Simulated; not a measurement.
The calculation used DFT PBE, scalar-relativistic, plane waves, PAW. All cells share a 420 eV cutoff and Γ-centred k meshes spaced at most about 0.3 Å⁻¹ (about 0.25 or finer for metals, 2π included). No spin polarisation.

All energies are static (0 K, no zero-point motion).

Two relaxed structures of GePt:

A.

```
Ge Pt
1.0
     5.82713    0.00000    0.00000
     0.00000    3.74452    0.00000
     0.00000    0.00000    6.19054
Ge Pt
4 4
Direct
  0.81323 0.75000 0.58749
  0.18677 0.25000 0.41251
  0.68677 0.25000 0.08749
  0.31323 0.75000 0.91251
  0.00178 0.75000 0.19301
  0.99822 0.25000 0.80699
  0.49822 0.25000 0.69301
  0.50178 0.75000 0.30699
```

B.

```
Ge Pt
1.0
     5.12294    0.00000    0.00000
     0.00000    5.12294    0.00000
     0.00000    0.00000    5.12294
Ge Pt
4 4
Direct
  0.81516 0.81516 0.81516
  0.68484 0.18484 0.31516
  0.18484 0.31516 0.68484
  0.31516 0.68484 0.18484
  0.19384 0.19384 0.19384
  0.30616 0.80616 0.69384
  0.80616 0.69384 0.30616
  0.69384 0.30616 0.80616
```

Task: Which would you expect to be lower, and how large is the difference?

Result: A is lower, by 168 meV/atom. A has the MnP type, space group Pnma (No. 62), 16.9 Å³/atom and no gap on its mesh; B has space group P2_13 (No. 198), 16.8 Å³/atom and no gap. In A, around Ge lie 6 Pt at 2.51–2.70 Å and 2 Ge at 3.07 Å; Pt is surrounded by 6 Ge at 2.51–2.70 Å and 4 Pt at 3.00–3.04 Å. In B, Ge has 6 Pt at 2.59–2.68 Å, 6 Ge at 3.25 Å and 1 Pt at 3.36 Å; Pt has 6 Ge at 2.59–2.68 Å, 6 Pt at 3.29 Å and 1 Ge at 3.36 Å. Origin: A, reached from a cell as deposited in COD, among other starts; B, invented. Checks on A: no imaginary mode on a 1×2×1 q mesh.

Spin–orbit coupling, which can matter for Pt, is left out. Cells relaxed within their symmetry can be saddle points.

The MnP-type structure is clearly preferred over the cubic alternative, in line with the structure known for PtGe. Packing does not explain the gap, since the volumes are nearly equal. The difference lies more in how the contacts are distributed: A has some shorter Ge–Pt bonds, down to 2.51 Å, and brings Pt atoms to 3.00–3.04 Å, still longer than in the metal and so at most weakly bonding. B has the symmetry of the FeSi type, but the Ge–Pt contact along the threefold axis, normally a bond in that type, has opened to 3.36 Å, which shifts the structure towards rock salt.

Electron count probably underlies this. PtAl and PtGa, with a group 13 partner, adopt the FeSi type, whereas PtSi and PtGe, with an extra valence electron, adopt the MnP type; that electron would presumably enter Pt–Ge antibonding states in the cubic structure. The ordering of these two structures does not show whether GePt is stable against decomposition into neighbouring Pt–Ge compounds.
